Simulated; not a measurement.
# Na2OsO4: properties at the relaxed cell

The task here is to estimate one member of a computed series from the others.

Method: DFT PBE, scalar-relativistic, plane waves, PAW.

## The structure to begin with

The structure is hexagonal, space group P-62m (No. 189). The conventional cell has a = 9.690 Å, b = 9.690 Å, c = 3.192 Å, α = 90.00°, β = 90.00°, γ = 120.00°. Na (site symmetry -62m) is surrounded by 6 O at 2.47 Å. Na (site symmetry -6) is surrounded by 9 O at 2.54 to 2.83 Å. Around Na (site symmetry m2m) lie 7 O at 2.29 to 2.63 Å. Os (site symmetry m2m) is surrounded by 6 O at 1.80 to 2.05 Å. O (site symmetry m2m) is surrounded by 2 Os at 2.05 Å and 4 Na at 2.47 to 2.63 Å. Around O (site symmetry m2m) lie 2 Os at 2.01 Å and 3 Na at 2.29 to 2.83 Å. Around O (site symmetry m) lie 1 Os at 1.80 Å and 4 Na at 2.42 to 2.54 Å.

Coordinates:

```cif
data_structure
_symmetry_space_group_name_H-M 'P 1'
_symmetry_Int_Tables_number 1
_cell_length_a 9.6900
_cell_length_b 9.6900
_cell_length_c 3.1916
_cell_angle_alpha 90.000
_cell_angle_beta 90.000
_cell_angle_gamma 120.000
_cell_volume 259.53
loop_
_atom_site_label
_atom_site_type_symbol
_atom_site_fract_x
_atom_site_fract_y
_atom_site_fract_z
_atom_site_occupancy
Na1 Na 0.00000 0.00000 0.00000 1
Na2 Na 0.66667 0.33333 0.50000 1
Na3 Na 0.33333 0.66667 0.50000 1
Na4 Na 0.30994 0.30994 0.50000 1
Na5 Na 0.69006 0.00000 0.50000 1
Na6 Na 0.00000 0.69006 0.50000 1
Os1 Os 0.67241 0.67241 0.00000 1
Os2 Os 0.32759 0.00000 0.00000 1
Os3 Os 0.00000 0.32759 0.00000 1
O1 O 0.80593 0.80593 0.50000 1
O2 O 0.19407 0.00000 0.50000 1
O3 O 0.00000 0.19407 0.50000 1
O4 O 0.54635 0.54635 0.50000 1
O5 O 0.45365 0.00000 0.50000 1
O6 O 0.00000 0.45365 0.50000 1
O7 O 0.56893 0.78319 0.00000 1
O8 O 0.21681 0.78574 0.00000 1
O9 O 0.21426 0.43107 0.00000 1
O10 O 0.78319 0.56893 0.00000 1
O11 O 0.78574 0.21681 0.00000 1
O12 O 0.43107 0.21426 0.00000 1
```

It goes back to an entry of the Materials Project.

It is the result of an earlier relaxation at this level (volume 12.36 Å³/atom; gap on the mesh: 0.27 eV).

The first run:

The input, input.yaml:

```yaml
crystal:
  lattice:
    - [9.6900230971, 0.0, 0.0]
    - [-4.8450115486, 8.3918061654, 0.0]
    - [0.0, 0.0, 3.1916004308]
  atoms:
    - { symbol: Na, position: [0.0, 0.0, 0.0] }
    - { symbol: Na, position: [0.6666666667, 0.3333333333, 0.5] }
    - { symbol: Na, position: [0.3333333333, 0.6666666667, 0.5] }
    - { symbol: Na, position: [0.3099373939, 0.3099373939, 0.5] }
    - { symbol: Na, position: [0.6900626061, 0.0, 0.5] }
    - { symbol: Na, position: [0.0, 0.6900626061, 0.5] }
    - { symbol: Os, position: [0.6724053747, 0.6724053747, 0.0] }
    - { symbol: Os, position: [0.3275946253, 0.0, 0.0] }
    - { symbol: Os, position: [0.0, 0.3275946253, 0.0] }
    - { symbol: O, position: [0.8059344129, 0.8059344129, 0.5] }
    - { symbol: O, position: [0.1940655871, 0.0, 0.5] }
    - { symbol: O, position: [0.0, 0.1940655871, 0.5] }
    - { symbol: O, position: [0.5463488435, 0.5463488435, 0.5] }
    - { symbol: O, position: [0.4536511565, 0.0, 0.5] }
    - { symbol: O, position: [0.0, 0.4536511565, 0.5] }
    - { symbol: O, position: [0.5689252331, 0.783189102, 0.0] }
    - { symbol: O, position: [0.216810898, 0.7857361311, 0.0] }
    - { symbol: O, position: [0.2142638689, 0.4310747669, 0.0] }
    - { symbol: O, position: [0.783189102, 0.5689252331, 0.0] }
    - { symbol: O, position: [0.7857361311, 0.216810898, 0.0] }
    - { symbol: O, position: [0.4310747669, 0.2142638689, 0.0] }
basis:
  ecutwfc: 420
kpoints:
  mp_grid: { grid: [6, 6, 12] }
hamiltonian:
  xc: pbesol
scf:
  occupations: { method: gaussian, width: 0.02 }
output:
  forces: true
  stress: true
  eigenvalues: true
relax:
  adjacent_minimum: "off"
  f_tol: 0.005
  max_steps: 50
  cell: { stress_tol: 0.05 }
```

Command:

```sh
$ dft run input.yaml --threads 4 --pin off --max-ram 10240MiB --backend cpu --events-out ev --progress --plain --runs-dir out
```

Steps of the session up to this table: Relaxing with PBEsol; Relaxing with PBE+D3(BJ); The cell under LDA; The cell under r2SCAN.

One table of the session follows, with a row left open; its other results are not shown here.

It belongs to the step «One structure, several functionals». 

```
functional  a (Å)  b (Å)  c (Å)  volume (Å³/atom)  gap on the mesh (eV)
       PBE  9.690  9.690  3.192             12.36                  0.27
    PBEsol  9.535  9.535  3.159             11.84                  0.19
PBE+D3(BJ)  9.523  9.523  3.174             11.87                  0.25
       LDA  9.308  9.308  3.131             11.19                  0.11
    r2SCAN      ?      ?      ?                 ?                     ?
```

Q: Estimate the row for r2SCAN from the others.

The run gave: a (Å): 9.494; b (Å): 9.494; c (Å): 3.159; volume (Å³/atom): 11.74; gap on the mesh (eV): 0.54. In the column «a (Å)» it lies between LDA (9.308) and PBE+D3(BJ) (9.523).

Wall-clock times with 21 atoms in the input, where recorded: PBEsol cell relaxation, 2.8 min; PBE+D3(BJ) cell relaxation, 2.9 min; r2SCAN cell relaxation, 3.7 min; LDA cell relaxation, 3.8 min; PBE cell relaxation, 4.8 min. They ran on 4 threads of AMD EPYC 7R43 (Zen 3) or Intel Xeon 6975P-C (Granite Rapids). This isn't a like-for-like benchmark. The hosts were shared with other jobs. The program was a development build.
